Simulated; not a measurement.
Runs of the program on Sr2CuO3. It takes space group Immm (No. 71, orthorhombic). The conventional cell has a = 3.485 Å, b = 3.912 Å, c = 12.688 Å, α = 90.00°, β = 90.00°, γ = 90.00°. Sr (site symmetry mm2) is surrounded by 7 O at 2.52 to 2.62 Å. Cu (site symmetry mmm) has 4 O at 1.95 to 1.96 Å as nearest neighbours. O (site symmetry mmm) is surrounded by 2 Cu at 1.96 Å. Around O (site symmetry mm2) lie 1 Cu at 1.95 Å.

| task | level | spin | cell | k mesh | points for each segment of the path | gap on the mesh (eV) | pressure (GPa) | largest force (eV/Å) |
| --- | --- | --- | --- | --- | --- | --- | --- | --- |
| relaxation of cell and atoms | LDA | off | relaxed | 10 × 10 × 10 | - | - | 0.0 | - |
| band structure | LDA | off | as given | 10 × 10 × 10 | 14 | none | -6.3 | 0.19 |
| band structure | PBE | SOC, no magnetisation | as given | 7 × 7 × 7 | 14 | none | 3.2 | 0.19 |
| band structure | PBEsol | off | as given | 10 × 10 × 10 | 14 | none | (b) | 0.16 |
| band structure | LDA | SOC, no magnetisation | as given | 7 × 7 × 7 | 14 | none | (a) | 0.18 |

Alike in all rows: potentials or basis built-in PAW; cutoff (eV) 420; smearing fermi-dirac 0.05 eV.

Question: Estimate the missing entries.

Answer: (a) -6.2; (b) -2.1.

Caveats: the PAW data sets come from PBE, with cores solved anew for the run's functional, which leaves a small shift of forces and pressure (some runs); semilocal functionals often make such compounds metallic where correlation or magnetic order opens a gap, which also shifts bond lengths (some runs); an odd number of electrons without spin polarisation forces a metal (some runs); a magnetic or distorted state may lie lower (some runs); the plane-wave basis is chosen anew once the cell has moved, so the energies of steps on either side of that aren't comparable (some runs).

A k mesh can miss the band edges, and rows without SOC leave out spin-orbit coupling on Sr.

A gap of «none» marks a metal or a gap under the smearing width.

Wall times with 6 atoms in the input: LDA band structure, 20 s; PBEsol band structure, 20 s; LDA cell relaxation, 77 s; LDA band structure with spin-orbit coupling, 2.4 min; PBE band structure with spin-orbit coupling, 2.4 min. They ran on 2 threads of Intel Xeon Platinum 8488C (Sapphire Rapids). Launch command: `dft run input.yaml --threads 2 --pin off --max-ram 5632MiB --backend cpu --events-out ev --progress --plain --runs-dir out`. Each time covers all that its run computed. The hosts were shared, so the times are rough. The program was a development build.
